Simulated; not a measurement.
## TiAl: the change of pressure with volume per atom

Results calculated with an electronic-structure code, not measured. Density functional energy, stress (positive in compression), forces and moments (in spheres) of a cell at fixed atoms, energy at zero smearing over the elements' standard crystals or gases in the same functional; plane waves with PAW datasets, Gamma-centred k mesh.

Cell of the first row (space group P-6m2, No. 187):
```
cell vectors (Å)
   2.8091     0.0000     0.0000
  -1.4045     2.4327     0.0000
   0.0000     0.0000     4.5324
atoms (fractions of the cell vectors)
Ti  0.00000  0.00000  0.00000
Al  0.33333  0.66667  0.50000
```

Settings of every row: functional PBE; dispersion none; spin none; wave cutoff 520 eV; k mesh 18x18x10; occupations gaussian; smearing width 0.15 eV.

Limits: the cell comes from a prototype or a list of computed structures and needn't be the stable phase.

```
row  volume per atom (Å³)  pressure (GPa)
  1                15.487               ?
  2                16.296            2.83
  3                16.709            0.04
  4                17.128           -2.48
  5                 17.56           -4.76
```

Question: what pressure should row 1 give?

Worked fit of pressure. Take u = (V_r/V)^(2/3) − 1 with V_r = 16.919 Å³ an atom, which is twice the finite (Eulerian) strain; such expansions in the strain, on which the Birch-Murnaghan equation of state is built, carry the rest volume and the bulk modulus. The shown rows have u = 0.02533, 0.00836, -0.00815, -0.02449. Least squares give pressure = −1.261 + 152.09 × u + 374.7 × u² GPa; a straight line predicts inner rows, each left out in turn, worse (root mean square 0.15 against 0.0086 GPa). All shown rows lie on it to the printed digit. The pressure vanishes at u = 0.0081, or V = 16.71 Å³ an atom, and there the bulk modulus at fixed shape and fractions is B = −V dP/dV = (2/3)(1 + u) dP/du = 106 GPa. Letting shape and atoms relax would as a rule lower it, by much in layered, chain or molecular crystals. The withheld row has u = 0.06073, so the fit gives −1.261 + 152.09 × (0.06073) + 374.7 × (0.06073)² = 9.36 GPa.

The calculation gave 9.38 GPa. The fit lies 0.02 GPa (0.14 % of the column's range) below it; its largest miss of a shown row is 0.00 GPa. This row lies beyond the range of the fit.

Run times: 5 timed runs behind this (PBE single point; inputs of 2 atoms) took 9.3 to 10 s of wall time each (median 9.9 s), on one thread of Arm Neoverse V1. Launch command: `dft run input.yaml --threads 1 --pin off --max-ram 2048MiB --backend cpu --events-out ev --progress --plain --runs-dir out`. The hosts were shared with other jobs. The program was a development build.
